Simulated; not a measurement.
Bi: equation of state with LDA

The system is Bi.

```
Bi
1.0
    -1.98143    1.98143    1.98143
     1.98143   -1.98143    1.98143
     1.98143    1.98143   -1.98143
Bi
1
Direct
  0.00000 0.00000 0.00000
```

This isn't the form of Bi at room conditions, which is rhombohedral.

```yaml
Program: an electronic-structure code
Task: equation of state
Functional: LDA
Potentials_or_basis: all-electron LAPW, scalar-relativistic
Basis_error_allowed: 0.001 eV/atom
k_mesh: 9 × 9 × 9
Occupations: fermi-dirac, width 0.05 eV
Spin: no spin polarisation
```

```yaml
Equilibrium_volume: "29.36 Å³/atom (rough: see the caveat)"
Bulk_modulus: 65 GPa (rough)
```

Energy against volume, from the lowest point:
```tsv
volume (Å³/atom)	energy (meV/atom)
29.250	0.00
29.872	1.67
30.495	8.14
31.117	18.92
31.739	33.51
32.362	51.45
32.984	72.32
```

All runs of the series together: 18 s on 1 thread of AMD EPYC 7R13 Processor (Zen 3), on a shared host.

Caveat: the minimum lies near or beyond the end of the volumes run.
